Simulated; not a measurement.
## Calculated with an electronic-structure code: SrCuO$_{2}$, settings compared

Input:

```yaml
crystal:
  lattice:
    - [1.79765935, 8.21276679, 0.0]
    - [1.79765935, -8.21276679, 0.0]
    - [0.0, 0.0, -3.9093555]
  atoms:
    - { symbol: O, position: [0.942, 0.058, 0.75] }
    - { symbol: O, position: [0.058, 0.942, 0.25] }
    - { symbol: O, position: [0.181, 0.819, 0.75] }
    - { symbol: O, position: [0.819, 0.181, 0.25] }
    - { symbol: Cu, position: [0.062, 0.938, 0.75] }
    - { symbol: Cu, position: [0.938, 0.062, 0.25] }
    - { symbol: Sr, position: [0.32, 0.68, 0.75] }
    - { symbol: Sr, position: [0.68, 0.32, 0.25] }
kpoints:
  mp_grid: { grid: [5, 5, 5], shift: [0, 0, 0] }
magnetization:
  spin_polarized: true
scf:
  occupations: { method: fermi_dirac }
hamiltonian:
  pseudopotentials: { kind: paw }
  xc: r2scan
basis:
  ecutwfc: 500
output:
  forces: true
  stress: true
  eigenvalues: true
relax:
  max_steps: 40
  cell: {}
```

Launch command:

```bash
dft run input.yaml --threads 1 --pin off --max-ram 2560MiB --backend cpu --events-out ev --progress --plain --runs-dir out
```

Origin of the cell: a database entry, scaled a little.

The smearing width isn't typed, so it takes its default of 0.1 eV.

Output of this run (shortened):

```
basis.fft_grid_basis auto: the FFT boxes are laid along the combinations [[1, 1, 0], [0, 1, 0], [0, 0, 1]] of the cell's own vectors, 3.595, 8.407 and 3.909 Å long. The dense box has 27×64×30 points. […]
Pseudopotentials: kind: paw
Pseudopotential: O, paw, valence charge 6, recommended cutoff 500 eV (meta_gga), O.paw
Pseudopotential: Cu, paw, valence charge 19, recommended cutoff 500 eV (meta_gga), Cu.paw
Pseudopotential: Sr, paw, valence charge 10, recommended cutoff 500 eV (meta_gga), Sr.paw
Functional definition: r2SCAN
  exchange = r2scan_x(k0 = k0, k1 = k1, a1 = a1)
  correlation = r2scan_c
Crystal: 8 atoms, lattice volume = 115.434 Å³
Basis set: ecut = 500 eV, 2933 PW (Γ), FFT grids on a1+a2, a2, a3, exchange–correlation on 108×256×120 points (64 copies of the dense FFT grid, shifted against one another)
Bands: 50, of which v1, the nominal top of the filled ones, is band 41 counted from 1 (40 counted from 0)
[… 12 lines left out …]
Initial density: superposition of atomic densities (chi_scale 0.1, normalization cell, long waves kept (reshape's long-wave potential 0.57 eV rms))
Functional: x = r2scan, c = r2scan; τ floored in thin density (d = 2e-4 eV/Å³)
SCF iter   1: F=—  HF=-22656.560762 eV  Δρ=7.65e-2  dr2=5.84e1  dr2_τ=1.56e-1  dr2_m=0.00e0  M=0.000 μB ∫|m|=0.000 μB
SCF iter   2: F=—  HF=-22654.123166 eV  Δρ=3.27e-2  dr2=1.02e1  dr2_τ=2.95e-2  dr2_m=0.00e0  M=0.000 μB ∫|m|=0.000 μB  defer=3
SCF iter   3: F=—  HF=-22653.188316 eV  Δρ=2.26e-2  dr2=9.82e0  dr2_τ=1.48e-2  dr2_m=0.00e0  M=0.000 μB ∫|m|=0.000 μB  defer=37
SCF iter   4: F=—  HF=-22652.375475 eV  Δρ=1.17e-2  dr2=3.99e0  dr2_τ=6.95e-3  dr2_m=0.00e0  M=0.000 μB ∫|m|=0.000 μB  defer=29
SCF iter   5: F=—  HF=-22651.686297 eV  Δρ=7.23e-3  dr2=1.17e0  dr2_τ=2.35e-3  dr2_m=0.00e0  M=0.000 μB ∫|m|=0.000 μB  defer=29
[… 11 lines left out …]
SCF iter  17: F=—  HF=-22651.436265 eV  Δρ=1.34e-4  dr2=4.57e-5  dr2_τ=2.82e-7  dr2_m=3.84e-6  M=1.112 μB ∫|m|=1.259 μB  defer=170
SCF iter  18: F=—  HF=-22651.436263 eV  Δρ=1.37e-4  dr2=3.16e-5  dr2_τ=1.95e-7  dr2_m=1.00e-6  M=1.113 μB ∫|m|=1.260 μB  defer=170
SCF iter  19: F=—  HF=-22651.436260 eV  Δρ=4.31e-5  dr2=3.36e-6  dr2_τ=1.98e-8  dr2_m=1.06e-7  M=1.113 μB ∫|m|=1.261 μB  defer=170
SCF iter  20: F=—  HF=-22651.436261 eV  Δρ=1.83e-5  dr2=6.97e-7  dr2_τ=9.03e-9  dr2_m=1.15e-8  M=1.113 μB ∫|m|=1.261 μB  defer=170
SCF iter  21: F=-22651.436260 eV  HF=-22651.436261 eV  Δρ=2.79e-6  dr2=2.09e-8  dr2_τ=3.00e-10  dr2_m=2.70e-10  M=1.113 μB ∫|m|=1.261 μB
relax step   1: F+E_penalty+E_count = -22651.436260 eV  Δ(F+E_penalty+E_count) = +0.000e0 eV  max|allowed force component| = 2.483e0 eV/Å  Δτ_max = 0.0000 Å  P = -1.104 GPa  Ω = 115.434 Å³  ( […]
relax step   2: F+E_penalty+E_count = -22651.894816 eV  Δ(F+E_penalty+E_count) = -4.586e-1 eV  max|allowed force component| = 8.879e-1 eV/Å  Δτ_max = 0.1948 Å  P = -1.045 GPa  Ω = 113.973 Å³ […]
relax step   3: F+E_penalty+E_count = -22651.948845 eV  Δ(F+E_penalty+E_count) = -5.403e-2 eV  max|allowed force component| = 5.394e-1 eV/Å  Δτ_max = 0.0284 Å  P = -0.897 GPa  Ω = 114.192 Å³ […]
relax step   4: F+E_penalty+E_count = -22651.991720 eV  Δ(F+E_penalty+E_count) = -4.288e-2 eV  max|allowed force component| = 7.102e-2 eV/Å  Δτ_max = 0.0403 Å  P = +0.342 GPa  Ω = 113.668 Å³ […]
relax step   5: F+E_penalty+E_count = -22651.994364 eV  Δ(F+E_penalty+E_count) = -2.645e-3 eV  max|allowed force component| = 4.390e-2 eV/Å  Δτ_max = 0.0085 Å  P = -0.242 GPa  Ω = 114.238 Å³ […]
relax step   6: F+E_penalty+E_count = -22651.994962 eV  Δ(F+E_penalty+E_count) = -5.973e-4 eV  max|allowed force component| = 1.322e-2 eV/Å  Δτ_max = 0.0029 Å  P = +0.035 GPa  Ω = 114.000 Å³ […]
relax step   7: F+E_penalty+E_count = -22651.994972 eV  Δ(F+E_penalty+E_count) = -1.047e-5 eV  max|allowed force component| = 2.579e-3 eV/Å  Δτ_max = 0.0007 Å  P = -0.002 GPa  Ω = 114.038 Å³ […]
relax step   8: F+E_penalty+E_count = -22651.994246 eV  Δ(F+E_penalty+E_count) = +7.258e-4 eV  max|allowed force component| = 2.531e-3 eV/Å  Δτ_max = 0.0000 Å  P = -0.004 GPa  Ω = 114.038 Å³  stress off target by 1.22e-2 GPa […]
SCF 9 converged in 9 iterations: F = -22651.994246 eV  dr2 = 7.95e-11
basis re-selected at this cell: Δ(F+E_penalty+E_count) = +7.258e-4 eV, ΔP = -0.001 GPa vs the last step (what re-selecting the basis moved, of the pressure what is left beyond the Pulay corre […]
SCF converged after 9 iterations
Magnetization: -0.0003 μB (40.9998 up, 41.0002 down)
Absolute magnetization: 0.0003 μB (∫|ρ↑−ρ↓|, with the PAW one-centre terms)
Spin contamination: 0.0000 ħ² per cell (⟨S²⟩ above its minimum at these occupations)
Per-site moments (μB) at R_I (Å): [(-4.066e-5, 0.778946), (-4.066e-5, 0.778946), (-1.315e-5, 0.779848), (-1.315e-5, 0.779848), (-9.577e-5, 0.778946), (-9.577e-5, 0.778946), (-1.090e-7, 1.023332), (-1.090e-7, 1.023332)]
Free energy (F): -22651.994246 eV
Harris-Foulkes:  -22651.994246 eV  (|F-HF|=4.73e-11)
Internal energy: -22651.933812 eV  (E = F + TS)
E sigma→0 (E₀):  -22651.964029 eV
Entropy (-TS):   -0.060435 eV (-7.554 meV/atom)
Fermi energy:    9.776541 eV
--- Per-component energies (eV) ---
  E_band       = -1176.828074
  E_kinetic    = 1793.292474
  E_local      = -14988.555432  (includes V_loc(G=0)·N_el)
  E_nonlocal   = 1381.101701
  E_hartree    = 6401.100323
  E_xc         = -790.466409
  E_vxc        = -1029.850944  (∫ρ·V_xc dr)
  E_paw        = -9419.875441  (= ΣΔE_a)
  E_vpaw       = -1198.700168  (= ΣTr[D̂ρ^β])
  E_aug_tail   = 0.004363  (compensation charges beyond the density's cutoff)
  E_vtau       = 63.678697  (kinetic-family band-sum trace: ∫τ·v_τ [+ j·A + Jᵃ·Aᵃ] dr)
  E_ewald      = -7027.513337
  E_core_change = -1.022053  (= ΣΔE_core)
  E_smearing   = -0.060435  (= −TS)
  Σ components = -22651.994246   (vs F -22651.994246, Δ=0.00e0)
--- Forces (eV/Å), atoms counted from 1 ---
  atom   1  O      0.000000    -0.002531     0.000000
  atom   2  O      0.000000     0.002531     0.000000
  atom   3  O      0.000000    -0.002238     0.000000
  atom   4  O      0.000000     0.002238     0.000000
  atom   5  Cu     0.000000     0.001640     0.000000
  atom   6  Cu     0.000000    -0.001640     0.000000
  atom   7  Sr     0.000000    -0.000525     0.000000
  atom   8  Sr     0.000000     0.000525     0.000000
  max |Σ_I F_I| component: 4.34e-19 eV/Å
--- Stress (GPa, compression-positive) ---
       -0.012226       0.000000       0.000000
        0.000000      -0.008734       0.000000
        0.000000       0.000000       0.009967
  P = ⅓ Tr σ = -0.0037 GPa (-0.037 kbar)
--- Relaxed structure (7 steps of the walk, 7 accepted, 1 SCFs on fresh bases) ---
  F+E_penalty+E_count = -22651.994246 eV   max|allowed force component| = 2.531e-3 eV/Å   (the final SCF, on the basis selected at the relaxed cell)
  cell:  # Å, volume = 114.0375 Å³
    - [1.797307, 8.088989, 0.0]
    - [1.797307, -8.088989, 0.0]
    - [0.0, 0.0, -3.921943]
  atoms:
    - { symbol: O, position: [0.945696, 0.054304, 0.750000], spin: 0.14 }
    - { symbol: O, position: [0.054304, 0.945696, 0.250000], spin: 0.14 }
    - { symbol: O, position: [0.179279, 0.820721, 0.750000], spin: 0.05 }
    - { symbol: O, position: [0.820721, 0.179279, 0.250000], spin: 0.05 }
    - { symbol: Cu, position: [0.062420, 0.937580, 0.750000], spin: 0.38 }
    - { symbol: Cu, position: [0.937580, 0.062420, 0.250000], spin: 0.38 }
    - { symbol: Sr, position: [0.332623, 0.667377, 0.750000], spin: 0.0 }
    - { symbol: Sr, position: [0.667377, 0.332623, 0.250000], spin: 0.0 }
```

The same input was run again with these changes:

1. `hamiltonian.pseudopotentials` { kind: paw } → { kind: paw, source: jth }
2. `basis.ecutrho_ratio` default → 4
3. `magnetization` { spin_polarized: true } → { spin_polarized: true } (starts: flip); `kpoints.mp_grid.grid` [5, 5, 5] → [2, 2, 2]; `scf.occupations.method` fermi_dirac → gaussian; `scf.occupations.width` default → 0.3; typed moments: none
4. `accuracy` default → high

```json
{"run": "base", "end": "converged", "SCF iterations": "116", "volume (Å³/atom)": "14.25", "max force component (eV/Å)": "0.003", "moment (μB)": "0.00", "ΔE(σ→0) (meV/atom)": "0"}
{"run": "1", "end": "converged", "SCF iterations": "154", "volume (Å³/atom)": "14.28", "max force component (eV/Å)": "0.001", "moment (μB)": "0.00", "ΔE(σ→0) (meV/atom)": "–"}
{"run": "2", "end": "converged", "SCF iterations": "116", "volume (Å³/atom)": "14.25", "max force component (eV/Å)": "0.003", "moment (μB)": "0.00", "ΔE(σ→0) (meV/atom)": "0.00"}
{"run": "3", "end": "converged", "SCF iterations": "66", "volume (Å³/atom)": "14.35", "max force component (eV/Å)": "0.008", "moment (μB)": "0.00", "ΔE(σ→0) (meV/atom)": "-55.17"}
{"run": "4", "end": "converged", "SCF iterations": "117", "volume (Å³/atom)": "14.25", "max force component (eV/Å)": "0.003", "moment (μB)": "0.00", "ΔE(σ→0) (meV/atom)": "0.00"}
```

Energies are compared only where functional, datasets, charge and starting cell are the same.

Not properties of the system: run 3 (too coarse or loose: `kpoints.mp_grid.grid` = [2, 2, 2], `scf.occupations.width` = 0.3).

Caveats of the base run: no moments, though an odd count or open d shells may carry them; spin is on but no moment was typed; the database entry stands far from equilibrium and may be faulty; the k mesh is coarse if the cell is a metal; the relaxation held the start's symmetry, so the end may be a saddle point.

Run 1: the cutoff lies below the datasets' advice.
Run 3: wide smearing.

The base run ran for 9.6 min on 1 thread of Intel(R) Xeon(R) Platinum 8488C (Sapphire Rapids), with other jobs on the host, peak memory 0.85 GiB, from the program's own first density.
